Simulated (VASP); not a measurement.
The system is Sr3SnO.

```
Sn Sr O
1.0
     5.12000    0.00000    0.00000
     0.00000    5.12000    0.00000
     0.00000    0.00000    5.12000
Sn Sr O
1 3 1
Cartesian
  0.0000 0.0000 0.0000
  2.5600 2.5600 0.0000
  2.5600 0.0000 2.5600
  0.0000 2.5600 2.5600
  2.5600 2.5600 2.5600
```

```yaml
Program: VASP 6.6.1
Task: relaxation of cell and atoms
Functional: RPBE
Potentials_or_basis: VASP PAW PBE potentials, release 64 (Sn_d, Sr_sv, O)
Cutoff: 600 eV
k_mesh: 5 × 5 × 5
Occupations: fermi-dirac, width 0.05 eV
Spin: no spin polarisation
```

At the start: pressure 3.5 GPa; volume 26.84 Å³/atom.

Question: How do energy, volume and symmetry change on relaxing?

Answer: Over 3 steps the energy falls by 21.1 meV/atom and the volume is 28.92 Å³/atom (+7.7 %); space group Pm-3m (No. 221, to 0.05 Å).

The path:
```csv
step,energy change (eV),largest force (eV/Å),pressure (GPa),volume (Å³)
1,0.0000,0.0000,3.46,134.22
2,-0.1041,0.0000,-0.31,145.80
3,-0.1053,0.0000,0.01,144.61
```

Final structure:
```
Sn Sr O
1.0
     5.24890    0.00000    0.00000
     0.00000    5.24890    0.00000
     0.00000    0.00000    5.24890
Sn Sr O
1 3 1
Cartesian
  0.0000 0.0000 0.0000
  2.6244 2.6244 0.0000
  2.6244 0.0000 2.6244
  0.0000 2.6244 2.6244
  2.6244 2.6244 2.6244
```

Caveat: the PAW data sets were made with another functional, which shifts forces and pressure a little.

The RPBE cell relaxation behind this (5 atoms in its input) took 72 s of wall time on one MPI rank of AMD EPYC 9R45 (Zen 5). Launch command: `mpirun -np 1 vasp_std > vasp.out`. The host was shared, so the time is rough.
